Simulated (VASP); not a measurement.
# SrMoO3 under changes of volume

One of the cells (13.861 Å³/atom); the others are scaled copies at fixed shape and fractional positions:

```
Mo Sr O
1.0
     4.10760    0.00000    0.00000
     0.00000    4.10760    0.00000
     0.00000    0.00000    4.10760
Mo Sr O
1 1 3
Direct
  0.00000 0.00000 0.00000
  0.50000 0.50000 0.50000
  0.00000 0.00000 0.50000
  0.00000 0.50000 0.00000
  0.50000 0.00000 0.00000
```


```yaml
Program: VASP 6.6.1
Functional: PBE
Potentials_or_basis: VASP PAW PBE potentials, release 64 (Mo_sv, Sr_sv, O)
Cutoff: 520 eV
k_mesh: 7 × 7 × 7
Occupations: fermi-dirac, width 0.05 eV
Spin: no spin polarisation
```

```csv
volume (Å³/atom),energy over the lowest point (meV/atom),pressure (GPa)
12.774,0.00,0.6
13.046,1.96,-3.1
13.317,?,?
13.861,40.92,-12.0
14.133,63.01,-14.3
14.405,88.83,-16.4
```

Q: What does the run at 13.317 Å³/atom give?

A: Energy over the lowest point 9.85 meV/atom; pressure -6.4 GPa.

Worked out: A Birch-Murnaghan fit of order 3 (a polynomial in V^(-2/3)) to the other rows has its minimum at 12.83 Å³/atom with B0 = V·E''(V) = 182 GPa and B' = 4.5. It gives 9.83 meV/atom at 13.317 Å³/atom, against the run's 9.85, and -dE/dV = -6.3 GPa, against -6.4.

Energies are extrapolated to zero smearing.

Time and hardware: 6 timed runs behind this (PBE equation of state; inputs of 5 atoms) took 21 to 25 s of wall time each (median 23 s), on one MPI rank of Intel Xeon Platinum 8488C (Sapphire Rapids). Launch command: `mpirun -np 1 vasp_std > vasp.out`. The hosts were shared, so the times are rough.
